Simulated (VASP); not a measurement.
# LiGaO2: equation of state with PBE

LiGaO2:

```xyz
4
Lattice="1.4752 0.8517 4.8847 -1.4752 0.8517 4.8847 0.0000 -1.7034 4.8847" Properties=species:S:1:pos:R:3 pbc="T T T"
Ga    0.0000    0.0000    7.3271
O     0.0000    0.0000    3.5386
O     0.0000    0.0000   11.1155
Li    0.0000    0.0000    0.0000
```

Measurements of this composition are mostly on another form, of space group No. 33.

| Item | Value |
| --- | --- |
| Program | VASP 6.6.1 |
| Task | equation of state |
| Functional | PBE |
| Potentials or basis | VASP PAW PBE potentials, release 64 (Ga_d, O, Li_sv) |
| Cutoff | 520 eV |
| k mesh | 10 × 10 × 10 |
| Occupations | fermi-dirac, width 0.05 eV |
| Spin | no spin polarisation |

| Quantity | Value |
| --- | --- |
| Equilibrium volume | 9.23 Å³/atom |
| Bulk modulus at fixed shape and positions | 160 GPa |
| Pressure derivative of the bulk modulus | 4.4 |

Energy against volume, from the lowest point:
```csv
volume (Å³/atom),energy (meV/atom)
8.654,19.84
8.838,8.77
9.022,2.31
9.206,0.00
9.390,1.40
9.574,6.13
9.758,13.86
```

All runs of the series together: 16 min on 1 thread of Intel(R) Xeon(R) Platinum 8559C (Emerald Rapids), with other jobs on the host.

Caveat: the cutoff is under 1.25 times the usual one of these potentials, so pressure, stress and relaxed cells hold a basis-set (Pulay) error; the cell was scaled at fixed shape and fractional positions, which overstates the stiffness of a crystal with free parameters, most of all of layers and chains.
